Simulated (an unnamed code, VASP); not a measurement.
## Cross-check of TePb between VASP and the unnamed code

Aim: how closely do two programs agree when they are given the same cell, functional and k mesh?

Program: the unnamed code. Level of theory: plane waves, with VASP 6.6.1 beside it; single point at PBE, single point at r2SCAN and single point at PBE, spin-orbit coupling. Results are calculated unless marked as measured.

## 1. The structure

It takes space group Fm-3m (No. 225, cubic). Conventional cell: a = 6.462 Å, b = 6.462 Å, c = 6.462 Å, α = 90.00°, β = 90.00°, γ = 90.00°. Nearest to Pb lie 6 Te at 3.23 Å. Nearest to Te lie 6 Pb at 3.23 Å. Farther neighbours and most contacts between anions are not listed.

## 2. The unnamed code: single point, PBE

The unnamed code runs on its default PAW (the set named soft_2) files.

With cell and atoms fixed, the geometry can't cause a difference; cores, projectors, grids and the points listed under the comparison can.

Contents of input.yaml:

```yaml
crystal:
  lattice:
    - [0.0, 3.231, 3.231]
    - [3.231, 0.0, 3.231]
    - [3.231, 3.231, 0.0]
  atoms:
    - { symbol: Pb, position: [0.0, 0.0, 0.0] }
    - { symbol: Te, position: [0.5, 0.5, 0.5] }
hamiltonian:
  xc: pbe
  pseudopotentials: { kind: paw }
kpoints:
  mp_grid: { grid: [9, 9, 9] }
scf:
  occupations: { method: gaussian, width: 0.05 }
  n_extra_bands: 4
output:
  forces: true
  stress: true
  eigenvalues: true
```

Command:

```sh
$ dft run input.yaml --threads 2 --pin off --max-ram 4608MiB --backend cpu --events-out ev --progress --plain --runs-dir out
```

Numbers of over 12 decimals in the logs are rounded to 6 here.

Log:

```text
scf.n_extra_bands = 4 over 15 filled bands (N_el = 30.0): the run solves 19 bands
Engine: dft, aarch64-unknown-linux-gnu
Pseudopotentials: kind: paw
Pseudopotential: Pb, paw, valence charge 14, recommended cutoff 420 eV (normal), Pb.paw
Pseudopotential: Te, paw, valence charge 16, recommended cutoff 420 eV (normal), Te.paw
Functional definition: PBE
  parameter kappa = 0.804
  parameter beta = 0.066725
  exchange = pbe_x(kappa = kappa, mu = beta*pi^2/3)
  correlation = pbe_c(beta = beta)
Crystal: 2 atoms, lattice volume = 67.459 Å³
Basis set: ecut = 420 eV, 1363 PW (Γ), exchange–correlation on 64×64×64 points (8 copies of the dense FFT grid, shifted against one another)
Bands: 19, of which v1, the nominal top of the filled ones, is band 15 counted from 1 (14 counted from 0)
Symmetry: 48 space group operations
Space group: Fm-3m (ITA 225), of the structure as read, at distance tolerance 4.1e-5 Å
k-points: 35 of 729
Non-local potential: Pb, projectors of the file, l = 0: 2, l = 1: 2, l = 2: 2, l = 3: 2
Non-local potential: Te, projectors of the file, l = 0: 2, l = 1: 2, l = 2: 2, l = 3: 2
PAW form: soft (Blöchl's): semilocal exchange-correlation on the pseudo side does not see the compensation charge
PAW one-centre angular grid: Pb, 590 points (default); XC on 64 Gauss nodes
PAW one-centre angular grid: Te, 590 points (default); XC on 64 Gauss nodes
Initial density: superposition of atomic densities (neutral atoms: chi_scale 0, normalization atom), corrected by the library's trained network
Initial wavefunctions: pseudopotential atomic-orbital guess
Functional: x = pbe(κ = 0.804, μ = 0.219515), c = pbe(β = 0.066725)
SCF iter   1: F=—  HF=-18887.166647 eV  |F-HF|=—  |Δ(HF+E_count)|=         —  Δρ=5.08e-4  dr2=1.82e-4  ethr=1.77e-3  ⟨swp⟩=6.6  Hψ=3494  notcnv=0
preconditioner: auto → none  [insulator: Δε(μ)=0.905 eV  Ē_g=14.729 eV  σ=0.050 eV  W_gap=1.00  n_scr=14 (ndim 8)  ℏωp=20.2 eV  f_vac=0.014  D(μ)=0.00/eV (n_scr^D=0)  ε∞_Penn≈2.9]
SCF iter   2: F=—  HF=-18887.164773 eV  |F-HF|=—  |Δ(HF+E_count)|=   1.87e-3  Δρ=3.76e-4  dr2=8.01e-5  ethr=6.07e-7  ⟨swp⟩=3.0  Hψ=1778  notcnv=0
SCF iter   3: F=—  HF=-18887.164771 eV  |F-HF|=—  |Δ(HF+E_count)|=   2.41e-6  Δρ=1.84e-4  dr2=1.43e-5  ethr=2.67e-7  ⟨swp⟩=2.0  Hψ=943  notcnv=0
SCF iter   4: F=—  HF=-18887.164797 eV  |F-HF|=—  |Δ(HF+E_count)|=   2.57e-5  Δρ=6.44e-5  dr2=3.09e-6  ethr=4.77e-8  ⟨swp⟩=2.0  Hψ=1190  notcnv=0
SCF iter   5: F=—  HF=-18887.164795 eV  |F-HF|=—  |Δ(HF+E_count)|=   1.68e-6  Δρ=2.89e-5  dr2=6.54e-7  ethr=1.03e-8  ⟨swp⟩=2.0  Hψ=1186  notcnv=0
SCF iter   6: F=-18887.164795 eV  HF=-18887.164795 eV  |F-HF|=8.30e-8  |Δ(HF+E_count)|=   1.51e-7  Δρ=9.51e-6  dr2=6.72e-8  ethr=3.33e-10  ⟨swp⟩=4.7  Hψ=3599  notcnv=0
SCF 1 converged in 6 iterations: F = -18887.164795 eV  dr2 = 6.72e-8
  greatest PAW one-centre occupation: 0.998 electrons in one spin orbital (limit 2), on the Te atom at site 1 (counted from 0), in its partial waves of l = 2
SCF converged after 6 iterations
Free energy (F): -18887.164795 eV
Harris-Foulkes:  -18887.164795 eV  (|F-HF|=8.30e-8)
Internal energy: -18887.164795 eV  (E = F + TS)
E sigma→0 (E₀):  -18887.164795 eV
Fermi energy:    9.091194 eV
--- Per-component energies (eV) ---
  E_band       = -316.498672
  E_kinetic    = 468.381996
  E_local      = -2385.426277  (includes V_loc(G=0)·N_el)
  E_nonlocal   = 39.819564
  E_hartree    = 1255.105118
  E_xc         = -345.573241
  E_vxc        = -237.126152  (∫ρ·V_xc dr)
  E_paw        = -15066.552645  (= ΣΔE_a)
  E_vpaw       = -712.341587  (= ΣTr[D̂ρ^β])
  E_aug_tail   = -0.000145  (compensation charges beyond the density's cutoff)
  E_ewald      = -2852.919164
  E_smearing   = -0.000000  (= −TS)
  E_closure    = 0.000000  (closes the sum)
  Σ components = -18887.164795   (vs F -18887.164795, Δ=0.00e0)
--- Forces (eV/Å), atoms counted from 1 ---
  atom   1  Pb    -0.00000000    -0.00000000    -0.00000000
  atom   2  Te     0.00000000    -0.00000000    -0.00000000
  max |Σ_I F_I| component: 2.93e-29 eV/Å
--- Stress (GPa, compression-positive) ---
        2.124637       0.000000      -0.000000
        0.000000       2.124637      -0.000000
       -0.000000      -0.000000       2.124637
  P = ⅓ Tr σ = 2.1246 GPa (21.246 kbar)
--- Band table (eV; the first three rows and the last of 35) ---
  k-point 0: bands = [... 11 lower, 3.1129, 7.3507, 7.3507, 7.3507, 12.7794, 12.7794, 12.7794, 14.5198]
  k-point 1: bands = [... 11 lower, 2.7609, 7.3821, 7.3821, 7.5503, 12.1351, 12.2898, 12.2898, 14.3646]
  k-point 2: bands = [... 11 lower, 1.9337, 7.4794, 7.4794, 7.9479, 11.0749, 11.3795, 11.3795, 14.5274]
  k-point 34: bands = [... 11 lower, 0.7162, 4.9805, 5.0963, 8.2071, 10.4766, 13.6269, 14.0055, 15.1949]
```

Wall time 3.1 s (2 threads of Arm Neoverse N1, shared host); peak memory 0.36 GiB.

The run ends at a pressure of 2.12 GPa.

## 3. VASP: single point, PBE

The same cell, functional, mesh and smearing now go to VASP, with its own data sets and cutoff.

Lines of VASP's logs that name or quote its potential files are left out.

Contents of INCAR:

```
SYSTEM = TePb
PREC = Accurate
ENCUT = 400
EDIFF = 1E-07
NELM = 100
ISMEAR = 0
SIGMA = 0.05
LREAL = .FALSE.
ALGO = Normal
GGA = PE
NBANDS = 40
LWAVE = .FALSE.
LCHARG = .FALSE.
KPAR = 4
LOPTICS = .TRUE.
NEDOS = 2000
CSHIFT = 0.2
```

Contents of POSCAR:

```
TePb
1.0
    0.0000000000      3.2310000000      3.2310000000
    3.2310000000      0.0000000000      3.2310000000
    3.2310000000      3.2310000000      0.0000000000
Pb Te
1 1
Direct
    0.0000000000      0.0000000000      0.0000000000
    0.5000000000      0.5000000000      0.5000000000
```

Contents of KPOINTS:

```
Automatic mesh
0
Gamma
9 9 9
0 0 0
```

PAW data sets: Pb_d and Te (PBE family, release 64).

Command:

```sh
$ mpirun -np 4 vasp_std
```

Log:

```text
[banner, memory and clock lines left out]
running    4 mpi-ranks, on    1 nodes
 distrk:  each k-point on    1 cores,    4 groups
 distr:  one band on    1 cores,    1 groups

 POSCAR found type information on POSCAR PbTe
 POSCAR found :  2 types and       2 ions
 LDA part: xc-table for (Slater+PW92), standard interpolation
 POSCAR, INCAR and KPOINTS ok, starting setup
 FFT: planning ... GRIDC
 FFT: planning ... GRID_SOFT
 FFT: planning ... GRID
 WAVECAR not read
 entering main loop
       N       E                     dE             d eps       ncg     rms          rms(c)
DAV:   1     0.176347686191E+03    0.17635E+03   -0.61283E+03  2856   0.396E+02
DAV:   2     0.101279976493E+02   -0.16622E+03   -0.15076E+03  2944   0.162E+02
DAV:   3    -0.709260504657E+01   -0.17221E+02   -0.16976E+02  3368   0.502E+01
DAV:   4    -0.760766803675E+01   -0.51506E+00   -0.51452E+00  3504   0.866E+00
DAV:   5    -0.762249366098E+01   -0.14826E-01   -0.14824E-01  3736   0.156E+00    0.331E+00
DAV:   6    -0.750386757535E+01    0.11863E+00   -0.15655E-01  4560   0.151E+00    0.206E+00
DAV:   7    -0.749971400405E+01    0.41536E-02   -0.45968E-02  4112   0.557E-01    0.849E-01
DAV:   8    -0.750162577350E+01   -0.19118E-02   -0.52511E-03  3784   0.347E-01    0.111E-01
DAV:   9    -0.750168853296E+01   -0.62759E-04   -0.20076E-04  4168   0.610E-02    0.406E-02
DAV:  10    -0.750171620869E+01   -0.27676E-04   -0.39406E-05  3632   0.287E-02    0.174E-02
DAV:  11    -0.750171870527E+01   -0.24966E-05   -0.98822E-06  3568   0.116E-02    0.339E-03
DAV:  12    -0.750171885969E+01   -0.15441E-06   -0.15760E-06  3304   0.386E-03    0.218E-03
DAV:  13    -0.750171887513E+01   -0.15442E-07   -0.21583E-07  3408   0.156E-03
   1 F= -.75017189E+01 E0= -.75017189E+01  d E =-.701113E-11
 optical routines
 imaginary and real dielectric function
 recalculating local potential from charge density
 direction            1
 direction            2
 direction            3
```

OUTCAR, selected parts (step 3):

```text
ion  position               nearest neighbor table
   1  0.000  0.000  0.000-   2 3.23   2 3.23   2 3.23   2 3.23   2 3.23   2 3.23
   2  0.500  0.500  0.500-   1 3.23   1 3.23   1 3.23   1 3.23   1 3.23   1 3.23

  LATTYP: Found a face centered cubic cell.
 ALAT       =     6.4620000000

 Subroutine GETGRP returns: Found 48 space group operations
 (whereof 48 operations were pure point group operations)

The static configuration has the point symmetry O_h .

 Found     35 irreducible k-points:

   k-points           NKPTS =     35   k-points in BZ     NKDIM =     35   number of bands    NBANDS=     40

   dimension x,y,z NGX =    30 NGY =   30 NGZ =   30
   dimension x,y,z NGXF=    60 NGYF=   60 NGZF=   60

   ENCUT  =  400.0 eV  29.40 Ry    5.42 a.u.   7.45  7.45  7.45*2*pi/ulx,y,z

   NELECT =      20.0000    total number of electrons

 k-points in reciprocal lattice and weights: Automatic mesh
   0.00000000  0.00000000  0.00000000       0.001
   0.11111111  0.00000000  0.00000000       0.011
   0.22222222  0.00000000  0.00000000       0.011
   0.33333333  0.00000000  0.00000000       0.011
   0.44444444  0.00000000  0.00000000       0.011
   0.11111111  0.11111111  0.00000000       0.008
   0.22222222  0.11111111  0.00000000       0.033
   0.33333333  0.11111111  0.00000000       0.033
   0.44444444  0.11111111  0.00000000       0.033
[...]
-0.33333333  0.44444444  0.11111111       0.033
  -0.33333333  0.44444444  0.22222222       0.033

 average (electrostatic) potential at core
       1 -91.6483       2 -88.2200

 E-fermi :   5.7682

 k-point     1 :       0.0000    0.0000    0.0000
  band No.  band energies     occupation
    ...
      6      -6.3940      2.00000
      7       0.0304      2.00000
      8       4.2778      2.00000
      9       4.2778      2.00000
     10       4.2778      2.00000
     11       9.7032      0.00000
     12       9.7032      0.00000
     13       9.7032      0.00000
     14      11.4208      0.00000
     15      11.4208      0.00000
    ...

 k-point     2 :       0.1111    0.0000    0.0000
  band No.  band energies     occupation
    ...
      6      -6.2880      2.00000
      7      -0.3213      2.00000
      8       4.3092      2.00000
      9       4.3092      2.00000
     10       4.4765      2.00000
     11       9.0577      0.00000
     12       9.2120      0.00000
     13       9.2120      0.00000
     14      11.2740      0.00000
     15      11.6552      0.00000
    ...

 k-point     3 :       0.2222    0.0000    0.0000
  band No.  band energies     occupation
    ...
      6      -5.9797      2.00000
      7      -1.1483      2.00000
      8       4.4066      2.00000
      9       4.4066      2.00000
     10       4.8724      2.00000
     11       7.9974      0.00000
     12       8.3015      0.00000
     13       8.3015      0.00000
     14      11.4413      0.00000
     15      12.2944      0.00000
    ...

  Total        0.8724443      0.8724443      0.8724443     -0.0000000      0.0000000      0.0000000
  in kB       20.7208427     20.7208427     20.7208427     -0.0000000      0.0000000      0.0000000
  external PRESSURE =      20.7208427 kB  Pullay stress =       0.0000000 kB

  energy-cutoff  :      400.00
  volume of cell :       67.46
      direct lattice vectors                 reciprocal lattice vectors
     0.000000000  3.231000000  3.231000000    -0.154750851  0.154750851  0.154750851
     3.231000000  0.000000000  3.231000000     0.154750851 -0.154750851  0.154750851
     3.231000000  3.231000000  0.000000000     0.154750851  0.154750851 -0.154750851

 POSITION                                       TOTAL-FORCE (eV/Angst)
 -----------------------------------------------------------------------------------
      0.00000      0.00000      0.00000        -0.000000      0.000000     -0.000000
      3.23100      3.23100      3.23100         0.000000      0.000000      0.000000
 -----------------------------------------------------------------------------------
    total drift:                               -0.000000      0.000000      0.000000

  FREE ENERGIE OF THE ION-ELECTRON SYSTEM (eV)
  ---------------------------------------------------
  free  energy   TOTEN  =        -7.5017188751 eV

  energy  without entropy=       -7.5017188751  energy(sigma->0) =       -7.50171888

 plasma frequency squared (from intraband transitions) (eV^2)
  --------------------------------------------------------------------------------------
       0.000      -0.000      -0.000
      -0.000       0.000      -0.000
       0.000       0.000       0.000

[... 3 further parts left out ...]
```

The gap is read on the k-mesh alone, so it is an upper bound where the band edges lie off the mesh.

## 4. Differences

Known differences besides the potentials themselves: the data sets hold 30 valence electrons in the unnamed code (default PAW (the set named soft_2) files) and 20 in VASP; the cutoff is 420 eV in the unnamed code and 400 eV in VASP; VASP leaves aspherical gradient terms in its spheres out (LASPH is not set), the unnamed code keeps them. Total energies have different zeros and are not compared.

Compared:

```csv
quantity,unnamed code,VASP,difference
pressure (GPa),2.12,2.07,+0.05
gap on the k mesh (eV),0.907,0.911,-0.003
```

A gap on the mesh is an upper bound, since the band edges may lie between its points; neither run holds spin-orbit coupling, which can move the band edges of a compound of Pb. The unnamed code's pressure holds a Pulay correction of 0.02 GPa; VASP's holds none.

## 5. VASP: single point, r2SCAN

With cell and atoms fixed, the geometry can't cause a difference; cores, projectors, grids and the points listed under the comparison can.

INCAR, as its differences from that of step 3:

```diff
@@ -9,3 +9,4 @@
 ALGO = Normal
-GGA = PE
+METAGGA = R2SCAN
+LASPH = .TRUE.
 NBANDS = 40
```

POSCAR is that of step 3.

KPOINTS is that of step 3.

Command:

```sh
$ mpirun -np 4 vasp_std
```

Log:

```text
[banner, memory and clock lines left out]
running    4 mpi-ranks, on    1 nodes
[...]
|                                                                             |
|               ----> ADVICE to this user running VASP <----                  |
|                                                                             |
|     You enforced a specific xc type in the INCAR file but a different       |
|     [... a line on the potential file left out ...]
|     I HOPE YOU KNOW WHAT YOU ARE DOING!                                     |
|                                                                             |

 LDA part: xc-table for (None), standard interpolation
 POSCAR, INCAR and KPOINTS ok, starting setup
[...]
entering main loop
       N       E                     dE             d eps       ncg     rms          rms(c)
DAV:   1     0.101565451075E+03    0.10157E+03   -0.62680E+03  2848   0.406E+02
DAV:   2    -0.689110684362E+02   -0.17048E+03   -0.15429E+03  2928   0.164E+02
DAV:   3    -0.865300701282E+02   -0.17619E+02   -0.17366E+02  3424   0.515E+01
DAV:   4    -0.870490367813E+02   -0.51897E+00   -0.51842E+00  3464   0.877E+00
[...]
DAV:  15    -0.826944325845E+02   -0.11197E-05   -0.43839E-07  3352   0.285E-03    0.107E-02
DAV:  16    -0.826944328558E+02   -0.27131E-06   -0.11871E-07  3776   0.126E-03    0.365E-03
DAV:  17    -0.826944328779E+02   -0.22130E-07   -0.17484E-08  2248   0.732E-04
   1 F= -.82694433E+02 E0= -.82694433E+02  d E =-.411095E-11
 optical routines
 imaginary and real dielectric function
 direction            1
 direction            2
 direction            3
```

OUTCAR, selected parts (step 5):

```text
  Total        0.6339587      0.6339587      0.6339587     -0.0000000     -0.0000000     -0.0000000
  in kB       15.0567303     15.0567303     15.0567303     -0.0000000     -0.0000000     -0.0000000
  external PRESSURE =      15.0567303 kB  Pullay stress =       0.0000000 kB

 POSITION                                       TOTAL-FORCE (eV/Angst)
 -----------------------------------------------------------------------------------
      0.00000      0.00000      0.00000         0.000000      0.000000     -0.000000
      3.23100      3.23100      3.23100        -0.000000      0.000000      0.000000
 -----------------------------------------------------------------------------------
    total drift:                               -0.000000      0.000000      0.000000

  FREE ENERGIE OF THE ION-ELECTRON SYSTEM (eV)
  ---------------------------------------------------
  free  energy   TOTEN  =       -82.6944328779 eV

  energy  without entropy=      -82.6944328779  energy(sigma->0) =      -82.69443288

[... 2 parts as in an earlier step ...]

[... 1 further part left out ...]
[key lines of the parts left out:]
E-fermi :   5.6747
```

The PAW data sets were made with PBE, which is usual practice but a small mismatch for other functionals.

## 6. The unnamed code: single point, r2SCAN

The same cell, functional, mesh and smearing now go to the unnamed code, which takes its cutoff from its data sets.

input.yaml, as its differences from that of step 2:

```diff
@@ -9,3 +9,3 @@
 hamiltonian:
-  xc: pbe
+  xc: r2scan
   pseudopotentials: { kind: paw }
```

Command:

```sh
$ dft run input.yaml --threads 2 --pin off --max-ram 4608MiB --backend cpu --events-out ev --progress --plain --runs-dir out
```

Log:

```text
[...]
Crystal: 2 atoms, lattice volume = 67.459 Å³
Basis set: ecut = 500 eV, 1687 PW (Γ), exchange–correlation on 144×144×144 points (64 copies of the dense FFT grid, shifted against one another)
Bands: 19, of which v1, the nominal top of the filled ones, is band 15 counted from 1 (14 counted from 0)
Symmetry: 48 space group operations
[...]
k-points: 35 of 729
[...]
--- Band table (eV; the first three rows and the last of 35) ---
  k-point 0: bands = [... 11 lower, 2.9672, 7.0833, 7.0833, 7.0833, 12.9334, 12.9334, 12.9334, 14.7831]
  k-point 1: bands = [... 11 lower, 2.5672, 7.1177, 7.1177, 7.3270, 12.2986, 12.4165, 12.4165, 14.6235]
  k-point 2: bands = [... 11 lower, 1.6520, 7.2227, 7.2227, 7.7988, 11.2307, 11.4605, 11.4605, 14.7966]
  k-point 34: bands = [... 11 lower, 0.3355, 4.6953, 4.8056, 8.0113, 10.5746, 13.8457, 14.2419, 15.4737]
[key lines of the parts left out:]
SCF converged after 6 iterations
Free energy (F): -18916.676527 eV
Fermi energy:    9.123004 eV
P = ⅓ Tr σ = 1.5192 GPa (15.192 kbar)
```

It took 11 s on 2 threads; peak memory 0.57 GiB.

The run ends at a pressure of 1.52 GPa.

## 7. Side by side

What differs besides the data sets and the points named for the pairs above, as far as they apply: VASP keeps PBE cores, the unnamed code makes them for the functional; the cutoff is 500 eV in the unnamed code and 400 eV in VASP. Total energies have different zeros and are not compared.

Compared:

```csv
quantity,unnamed code,VASP,difference
pressure (GPa),1.52,1.51,+0.01
gap on the k mesh (eV),1.171,1.174,-0.003
```

A gap on the mesh is an upper bound, since the band edges may lie between its points; neither run holds spin-orbit coupling, which can move the band edges of a compound of Pb. The unnamed code's pressure holds a Pulay correction of 0.01 GPa; VASP's holds none.

[end of part 1 of 2]

[Lines on the potential files, build, host, timing and source positions are cut from VASP's logs without a mark.]

[Logs are printed without paths, hosts, clocks, repeated set-up lines and the standing remarks that a program may print on its own settings, such as how far it seeks lower states.]

[Hosts, paths, dates, database ids (printed as entryN), source tags and the programs' standing remarks are cut or masked in the printed files.]
